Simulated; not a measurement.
TaF3: the effect of target pressure

Crystal: TaF3.

```
CELL_PARAMETERS angstrom
3.90120 0.00000 0.00000
0.00000 3.90120 0.00000
0.00000 0.00000 3.90120
ATOMIC_POSITIONS crystal
Ta 0.00000 0.00000 0.00000
F 0.00000 0.00000 0.50000
F 0.00000 0.50000 0.00000
F 0.50000 0.00000 0.00000
```

Alike in all runs:

- Program: an electronic-structure code
- Task: relaxation of cell and atoms
- Functional: PBEsol
- Potentials or basis: all-electron LAPW, scalar-relativistic
- Basis error allowed: 0.002 eV/atom
- k mesh: 7 × 7 × 7
- Occupations: fermi-dirac, width 0.05 eV
- Spin: no spin polarisation

Each run relaxes the cell or the atoms first.

```tsv
target pressure	relaxed volume (Å³/atom)
0 GPa	16.96
5 GPa	16.29
10 GPa	15.74
20 GPa	14.88
30 GPa	?
```

Problem. What does the run with target pressure 30 GPa give?

Solution. Relaxed volume 14.21 Å³/atom.

Worked out: In Murnaghan's law V^(-B') rises as a straight line in P. The other rows fit best with B' = 4.4, V0 = 16.96 Å³/atom and B0 = 113 GPa, which gives 14.23 Å³/atom at 30 GPa, against the run's 14.21.

Cost: 5 timed runs behind this (PBEsol cell relaxation; inputs of 4 atoms) needed 29 to 56 s of wall time each (median 51 s), on 2 threads of Arm Neoverse V1. The hosts were shared, and the program was a development build.
